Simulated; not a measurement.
The system is MnBr2.

```
CELL_PARAMETERS angstrom
3.82000 0.00000 0.00000
-1.91000 3.30822 0.00000
0.00000 0.00000 6.19000
ATOMIC_POSITIONS crystal
Br 0.66667 0.33333 0.75000
Br 0.33333 0.66667 0.25000
Mn 0.00000 0.00000 0.00000
```

Program: an electronic-structure code. Alike in all runs: task band structure; potentials or basis built-in PAW; spin collinear, ferromagnetic start; cell as given; k mesh 8 × 8 × 5; smearing fermi-dirac 0.05 eV.

**Question.** Order these runs on this cell by their band gap on the k mesh, lowest first.
A. level LDA; cutoff (eV) 420
B. level PBEsol; cutoff (eV) 420
C. level r2SCAN; cutoff (eV) 500

**Answer.** A (1.10 eV), B (1.36 eV), C (2.52 eV).

Caveats: the magnetic or orbital state may not be the lowest (some runs).

Timing: 3 timed runs behind this (inputs of 3 atoms) took 15 to 51 s of wall time each, on 1 to 2 threads of AMD EPYC 7R43 (Zen 3) or Intel Xeon at 2.3 GHz. The hosts were shared, and the program was a development build.
